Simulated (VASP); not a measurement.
# TlCl (Fm-3m) in VASP: further runs, part 2 of 2

VASP 6.6.1. Earlier steps stand in the parts before.

## Step 4: Relaxation of cell and atoms, revPBE+D3

File INCAR:

```
SYSTEM = TlCl
  PREC = Accurate
  ENCUT = 600
  EDIFF = 1E-7
  ISMEAR = -1
  SIGMA = 0.05
  LREAL = .False.
  LASPH = .True.
  NELM = 60
  ALGO = Normal
  ISIF = 3
  LWAVE = .False.
  LCHARG = .False.
  GGA = RE
  IVDW = 11
  IBRION = 2
  NSW = 40
  EDIFFG = -0.02
```

File KPOINTS:

```
regular mesh
0
Gamma
  7 7 7
  0 0 0
```

File POSCAR:

```
TlCl
1.0
    0.0000000000      3.2195507644      3.2195507644
    3.2195507644      0.0000000000      3.2195507644
    3.2195507644      3.2195507644      0.0000000000
Tl Cl
1 1
Direct
    0.0000000000      0.0000000000      0.0000000000
    0.5000000000      0.5000000000      0.5000000000
```

Potentials or basis: VASP PAW PBE potentials, release 64 (Tl_d, Cl).

The run is started by

```console
> cat potpaw_PBE.64/Tl_d/POTCAR potpaw_PBE.64/Cl/POTCAR > POTCAR
> mpirun -np 1 vasp_std > vasp.out
```

OUTCAR:

```text
SYSTEM = TlCl
   PREC = Accurate
   ENCUT = 600
   EDIFF = 1E-7
   ISMEAR = -1
   LREAL = .False.
   LASPH = .True.
   NELM = 60
   ISIF = 3
   GGA = RE
   IVDW = 11
   IBRION = 2
   NSW = 40
   EDIFFG = -0.02
 IVDW          = 11

 ion  position               nearest neighbor table
   1  0.000  0.000  0.000-   2 3.22   2 3.22   2 3.22   2 3.22   2 3.22   2 3.22
   2  0.500  0.500  0.500-   1 3.22   1 3.22   1 3.22   1 3.22   1 3.22   1 3.22

  LATTYP: Found a face centered cubic cell.
 ALAT       =     6.4391015288

  Lattice vectors:

 A1 = (   0.0000000000,   3.2195507644,   3.2195507644)
 A2 = (   3.2195507644,   0.0000000000,   3.2195507644)
 A3 = (   3.2195507644,   3.2195507644,   0.0000000000)

Analysis of symmetry for initial positions (statically):
[... 267 lines left out ...]
      8      -1.7232      2.00000
      9      -1.7232      2.00000
     10      -1.7232      2.00000
     11       4.4089      0.00000
     12       4.4089      0.00000
     13       4.4089      0.00000
     14       6.5717      0.00000
[... 520 lines left out ...]
--------------------------------------- Ionic step        8  -------------------------------------------

 number of electron      20.0000000 magnetization

 Free energy of the ion-electron system (eV)
  ---------------------------------------------------
  ext. energy  EPLUGINS =         0.00000000
  ---------------------------------------------------
  free energy    TOTEN  =        -5.68041476 eV

  energy without entropy =       -5.68041476  energy(sigma->0) =       -5.68041476

 E-fermi :   1.0451     XC(G=0):  -7.0903

 val. band max:       -0.0005508030   @ k =   0.4286   0.0000   0.0000
 cond. band min:       3.2618083792   @ k =   0.4286   0.0000   0.0000
 fundamental gap:      3.2623591822
 Fermi energy:         1.0450825024

 k-point     1 :       0.0000    0.0000    0.0000
  band No.  band energies     occupation
      1     -12.7961      2.00000
      2      -9.5679      2.00000
      3      -9.5679      2.00000
      4      -9.5679      2.00000
      5      -9.5453      2.00000
      6      -9.5453      2.00000
      7      -3.6017      2.00000
      8      -0.9473      2.00000
      9      -0.9473      2.00000
     10      -0.9473      2.00000
     11       6.5830      0.00000
     12       6.5830      0.00000
     13       6.5830      0.00000
     14       9.1610      0.00000
[... 354 lines left out ...]
  FREE ENERGIE OF THE ION-ELECTRON SYSTEM (eV)
  ---------------------------------------------------
  free  energy   TOTEN  =        -6.7219196617 eV

  energy  without entropy=       -6.7219196617  energy(sigma->0) =       -6.72191966

 reached required accuracy - stopping structural energy minimisation
```

OSZICAR:

```text
N       E                     dE             d eps       ncg     rms          rms(c)
DAV:   1     0.113278663574E+03    0.11328E+03   -0.10761E+04   568   0.140E+03
DAV:   2    -0.733193912408E+00   -0.11401E+03   -0.11156E+03   728   0.270E+02
DAV:   3    -0.598477093464E+01   -0.52516E+01   -0.52450E+01   602   0.518E+01
[... 93 lines left out ...]
DAV:   4    -0.568041290241E+01    0.16721E-05   -0.42668E-05   686   0.500E-02    0.207E-02
DAV:   5    -0.568041426934E+01   -0.13669E-05   -0.73645E-06   572   0.168E-02    0.410E-03
DAV:   6    -0.568041456143E+01   -0.29209E-06   -0.55594E-07   608   0.510E-03    0.163E-03
DAV:   7    -0.568041473300E+01   -0.17157E-06   -0.14584E-07   504   0.275E-03    0.514E-04
DAV:   8    -0.568041476207E+01   -0.29069E-07   -0.23069E-08   436   0.138E-03
   8 F= -.67219197E+01 E0= -.67219197E+01  d E =-.322236E+00
```

It took 74 s on 1 thread of AMD EPYC 9R45 (Zen 5), shared host; peak memory 0.2 GiB.

Results:

* Free energy: -6.7219 eV
* Relaxed volume: 40.05 Å³/atom
* Relaxed cell: a = 4.838 Å, b = 4.838 Å, c = 4.838 Å, α = 60.00°, β = 60.00°, γ = 60.00°
* Space group after relaxing (to 0.05 Å): Fm-3m (No. 225)
* Energy gained by relaxing: 161.1 meV/atom
* Ionic steps: 8
* Pressure after relaxing: 0.0 GPa
* Band gap on the k mesh: 3.26 eV, direct
* Dispersion energy per atom: -0.521 eV

Step by step:
| step | energy change (eV) | largest force (eV/Å) | pressure (GPa) | volume (Å³) |
| --- | --- | --- | --- | --- |
| 1 | 0.0000 | 0.0000 | 3.65 | 66.74 |
| 2 | -0.2134 | 0.0000 | 6.82 | 74.37 |
| 3 | -0.0496 | 0.0000 | -3.18 | 100.69 |
| 4 | -0.2364 | 0.0000 | -2.24 | 89.87 |
| 5 | -0.3178 | 0.0000 | -0.76 | 81.88 |
| 6 | -0.3204 | 0.0000 | 0.65 | 79.18 |
| 7 | -0.3221 | 0.0000 | -0.13 | 80.39 |
| 8 | -0.3222 | 0.0000 | 0.03 | 80.10 |

Final structure:
```
Tl Cl
1.0
     0.00000    3.42132    3.42132
     3.42132    0.00000    3.42132
     3.42132    3.42132    0.00000
Tl Cl
1 1
Direct
  0.00000 0.00000 0.00000
  0.50000 0.50000 0.50000
```

Levels at points of the mesh, in eV from the valence-band top:
| k point | band 7 | band 8 | band 9 | band 10 | band 11 | band 12 | band 13 | band 14 |
| --- | --- | --- | --- | --- | --- | --- | --- | --- |
| (0.00, 0.00, 0.00) | -3.60 | -0.95 | -0.95 | -0.95 | 6.58 | 6.58 | 6.58 | 9.16 |

Caveat: the volume moved by over 15 % at a fixed basis, so the end points are rough; the PAW data sets were made with another functional, which shifts forces and pressure a little; spin-orbit coupling is left out, which as a rule narrows the gap of such compounds by several tenths of an eV; an odd mesh through Γ misses points on the zone boundary, where band edges often lie.

## Step 5: Relaxation of cell and atoms, revPBE+D3(BJ)

Edit INCAR of step 4 so:

```diff
@@ -14,3 +14,3 @@
   GGA = RE
-  IVDW = 11
+  IVDW = 12
   IBRION = 2
```

KPOINTS is that of step 4.

POSCAR is that of step 4.

The run is started by

```console
> cat potpaw_PBE.64/Tl_d/POTCAR potpaw_PBE.64/Cl/POTCAR > POTCAR
> mpirun -np 1 vasp_std > vasp.out
```

It took 71 s on 1 thread of AMD EPYC 9R45 (Zen 5), shared host; peak memory 0.21 GiB.

Results (log left out):

* Free energy: -6.6838 eV
* Relaxed volume: 38.82 Å³/atom
* Relaxed cell: a = 4.788 Å, b = 4.788 Å, c = 4.788 Å, α = 60.00°, β = 60.00°, γ = 60.00°
* Space group after relaxing (to 0.05 Å): Fm-3m (No. 225)
* Energy gained by relaxing: 79.0 meV/atom
* Ionic steps: 8
* Pressure after relaxing: 0.1 GPa
* Band gap on the k mesh: 3.22 eV, direct
* Dispersion energy per atom: -0.497 eV

The path:
```tsv
step	energy change (eV)	largest force (eV/Å)	pressure (GPa)	volume (Å³)
1	0.0000	0.0000	1.37	66.74
2	-0.0130	0.0000	0.82	69.54
3	-0.1104	0.0000	4.55	74.40
4	-0.0714	0.0000	-2.80	84.80
5	-0.1391	0.0000	-1.93	80.40
6	-0.1577	0.0000	0.41	77.36
7	-0.1580	0.0000	-0.18	77.87
8	-0.1581	0.0000	0.08	77.64
```

Final structure:
```yaml
crystal:
  lattice:
    - [0.00000, 3.38593, 3.38593]
    - [3.38593, 0.00000, 3.38593]
    - [3.38593, 3.38593, 0.00000]
  atoms:
    - { symbol: Tl, position: [0.00000, 0.00000, 0.00000] }
    - { symbol: Cl, position: [0.50000, 0.50000, 0.50000] }
```

Levels at points of the mesh, in eV from the valence-band top:
| k point | band 7 | band 8 | band 9 | band 10 | band 11 | band 12 | band 13 | band 14 |
| --- | --- | --- | --- | --- | --- | --- | --- | --- |
| (0.00, 0.00, 0.00) | -3.62 | -1.06 | -1.06 | -1.06 | 6.68 | 6.68 | 6.68 | 9.33 |

Caveat: the volume moved by over 15 % at a fixed basis, so the end points are rough; the PAW data sets were made with another functional, which shifts forces and pressure a little; spin-orbit coupling is left out, which as a rule narrows the gap of such compounds by several tenths of an eV; an odd mesh through Γ misses points on the zone boundary, where band edges often lie.

## Step 6: Relaxation of cell and atoms, revPBE+D4

Edit INCAR of step 5 so:

```diff
@@ -14,3 +14,3 @@
   GGA = RE
-  IVDW = 12
+  IVDW = 13
   IBRION = 2
```

KPOINTS is that of step 5.

POSCAR is that of step 5.

Potentials or basis: VASP PAW PBE potentials, release 64 (Tl_d, Cl).

The run is started by

```console
> cat potpaw_PBE.64/Tl_d/POTCAR potpaw_PBE.64/Cl/POTCAR > POTCAR
> mpirun -np 1 vasp_std > vasp.out
```

Run time: 90 s. Hardware: 1 thread of AMD EPYC 9R45 (Zen 5), shared host; peak memory 0.2 GiB.

The run converged. Its results:

```yaml
Free_energy: -6.7392 eV
Relaxed_volume: 35.52 Å³/atom
Relaxed_cell: a = 4.649 Å, b = 4.649 Å, c = 4.649 Å, α = 60.00°, β = 60.00°, γ = 60.00°
Space_group_after_relaxing_to_0.05_Å: Fm-3m (No. 225)
Energy_gained_by_relaxing: 71.1 meV/atom
Ionic_steps: 9
Pressure_after_relaxing: 0.0 GPa
Band_gap_on_the_k_mesh: 3.04 eV, direct
Dispersion_energy_per_atom: -0.528 eV
```

Step by step:
```tsv
step	energy change (eV)	largest force (eV/Å)	pressure (GPa)	volume (Å³)
1	0.0000	0.0000	10.79	66.74
2	0.1470	0.0000	-3.12	90.89
3	0.0120	0.0000	-2.73	83.57
4	-0.0562	0.0000	-2.36	79.28
5	-0.1338	0.0000	-1.24	72.83
6	-0.1348	0.0000	2.17	69.75
7	-0.1407	0.0000	-0.62	71.67
8	-0.1420	0.0000	0.21	70.82
9	-0.1421	0.0000	-0.04	71.03
```

Final structure:
```
Tl Cl
1.0
     0.00000    3.28708    3.28708
     3.28708    0.00000    3.28708
     3.28708    3.28708    0.00000
Tl Cl
1 1
Direct
  0.00000 0.00000 0.00000
  0.50000 0.50000 0.50000
```

Levels at points of the mesh, in eV from the valence-band top:
| k point | band 7 | band 8 | band 9 | band 10 | band 11 | band 12 | band 13 | band 14 |
| --- | --- | --- | --- | --- | --- | --- | --- | --- |
| (0.00, 0.00, 0.00) | -3.72 | -1.42 | -1.42 | -1.42 | 6.93 | 6.93 | 6.93 | 9.34 |

Caveat: the PAW data sets were made with another functional, which shifts forces and pressure a little; spin-orbit coupling is left out, which as a rule narrows the gap of such compounds by several tenths of an eV; an odd mesh through Γ misses points on the zone boundary, where band edges often lie. revPBE gaps usually lie below the measured ones, often by a third to a half.

## Step 7: The runs side by side

| level | gap on the mesh (eV) | pressure (GPa) | relaxed volume (Å³/atom) |
| --- | --- | --- | --- |
| revPBE | 3.16 | 0.0 | 37.53 |
| revPBE+D2 | 2.88 | 0.0 | - |
| revPBE+D3 | 3.26 | 0.0 | 40.05 |
| revPBE+D3(BJ) | 3.22 | 0.1 | 38.82 |
| revPBE+D4 | 3.04 | 0.0 | 35.52 |

Alike in all rows: task relaxation of cell and atoms; potentials or basis VASP PAW PBE potentials, release 64 (Tl_d, Cl); no spin polarisation; cell relaxed; k mesh 7 × 7 × 7; cutoff (eV) 600; smearing fermi-dirac 0.05 eV.

Caveats: the PAW data sets were made with another functional, which shifts forces and pressure a little; spin-orbit coupling is left out, which as a rule narrows the gap of such compounds by several tenths of an eV; an odd mesh through Γ misses points on the zone boundary, where band edges often lie; the volume moved by over 15 % at a fixed basis, so the end points are rough (some runs); the relaxation stopped at its first step, so nothing moved (some runs).

Total energies depend on the potentials used, so only differences within one code and one set of settings carry meaning.
